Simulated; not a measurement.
input.yaml

```yaml
crystal:
  lattice:
    - [0.0, 2.035, 2.035]
    - [2.035, 0.0, 2.035]
    - [2.035, 2.035, 0.0]
  atoms:
    - { symbol: Au, position: [0.0, 0.0, 0.0] }
basis:
  ecutwfc: 420
kpoints:
  mp_grid: { grid: [18, 18, 18] }
hamiltonian:
  xc: pbe
scf:
  occupations: { method: gaussian, width: 0.1 }
output:
  forces: true
  stress: true
  eigenvalues: true
  populations: true
```

Run as
```bash
dft run input.yaml --threads 1 --pin off --max-ram 2560MiB --backend cpu --events-out ev --progress --plain --runs-dir out
```

These are results of DFT PBE, scalar-relativistic, plane waves, PAW, not measurements.

From the run's log, abridged (iterations and final results):

```
SCF iter   1: F=—  HF=-13149.293610 eV  |F-HF|=—  |Δ(HF+E_count)|=         —  Δρ=1.58e-3  dr2=9.39e-5  ethr=1.77e-3  ⟨swp⟩=4.7  Hψ=13728  notcnv=0
SCF iter   2: F=—  HF=-13149.293961 eV  |F-HF|=—  |Δ(HF+E_count)|=   3.50e-4  Δρ=8.82e-4  dr2=2.70e-5  ethr=4.94e-7  ⟨swp⟩=2.7  Hψ=6104  notcnv=0
SCF iter   3: F=—  HF=-13149.294057 eV  |F-HF|=—  |Δ(HF+E_count)|=   9.61e-5  Δρ=1.88e-4  dr2=5.88e-6  ethr=1.42e-7  ⟨swp⟩=2.0  Hψ=3694  notcnv=0
SCF iter   4: F=-13149.294056 eV  HF=-13149.294055 eV  |F-HF|=2.07e-7  |Δ(HF+E_count)|=   1.46e-6  Δρ=4.73e-5  dr2=9.84e-8  ethr=3.09e-8  ⟨swp⟩=2.1  Hψ=3687  notcnv=0
SCF iter   5: F=-13149.294056 eV  HF=-13149.294056 eV  |F-HF|=3.36e-8  |Δ(HF+E_count)|=   2.42e-7  Δρ=1.62e-5  dr2=4.88e-8  ethr=5.18e-10  ⟨swp⟩=2.0  Hψ=4518  notcnv=0
SCF iter   6: F=-13149.294056 eV  HF=-13149.294056 eV  |F-HF|=4.02e-9  |Δ(HF+E_count)|=   1.20e-8  Δρ=5.64e-6  dr2=5.87e-9  ethr=2.57e-10  ⟨swp⟩=3.2  Hψ=9081  notcnv=0
SCF 1 converged in 6 iterations: F = -13149.294056 eV  dr2 = 5.87e-9
SCF converged after 6 iterations
Free energy (F): -13149.294056 eV
Harris-Foulkes:  -13149.294056 eV  (|F-HF|=4.02e-9)
Internal energy: -13149.292653 eV  (E = F + TS)
E sigma→0 (E₀):  -13149.293354 eV
Entropy (-TS):   -0.001403 eV (-1.403 meV/atom)
Fermi energy:    20.944149 eV
--- Per-component energies (eV) ---
  E_band       = -201.666922
  E_kinetic    = 605.484193
  E_local      = -1687.829049  (includes V_loc(G=0)·N_el)
  E_nonlocal   = 74.233038
  E_hartree    = 721.836736
  E_xc         = -228.358968
  E_vxc        = -275.725897  (∫ρ·V_xc dr)
  E_paw        = -9706.728867  (= ΣΔE_a)
  E_vpaw       = -361.508180  (= ΣTr[D̂ρ^β])
  E_aug_tail   = 0.001496  (compensation charges beyond the density's cutoff)
  E_ewald      = -2927.931232
  E_smearing   = -0.001403  (= −TS)
--- Forces (eV/Å), atoms counted from 1 ---
  atom   1  Au     0.00000000     0.00000000     0.00000000
--- Stress (GPa, compression-positive) ---
       10.929932       0.000000       0.000000
        0.000000      10.929932       0.000000
        0.000000       0.000000      10.929932
  P = ⅓ Tr σ = 10.9299 GPa (109.299 kbar)
--- Band table (eV; the first three rows and the last of 195) ---
  k-point 0: bands = ["-84.5307", "-35.8793", "-35.8793", "-35.8793", "10.9671", "16.2018", "16.2018", "16.2018", "17.7523", "17.7523", "35.4080", "39.4686", "39.4686", "39.4686"]
  k-point 1: bands = ["-84.5303", "-35.8863", "-35.8804", "-35.8804", "11.0765", "16.1652", "16.2400", "16.2400", "17.7345", "17.7345", "35.5396", "38.7642", "39.6009", "39.6009"]
  k-point 2: bands = ["-84.5292", "-35.9064", "-35.8834", "-35.8834", "11.3958", "16.0723", "16.3399", "16.3399", "17.6984", "17.6984", "35.8472", "37.2983", "39.9767", "39.9767"]
  k-point 194: bands = ["-84.5139", "-36.0441", "-36.0216", "-35.9689", "14.8458", "15.3859", "16.0920", "17.6516", "19.3148", "25.7770", "26.5961", "27.9710", "30.4628", "42.9477"]
--- Löwdin populations: 1 site ---
  site symbol q [e]
     0     Au     18.8344
  spilling = 0.008715 (of n_electrons = 19.000000)
```

The run converged.

The run took 2 s on 1 thread of Intel(R) Xeon(R) Platinum 8488C (Sapphire Rapids), on a shared host, peak memory 0.34 GiB.

Spin–orbit coupling is left out, which can shift energies with elements as heavy as these.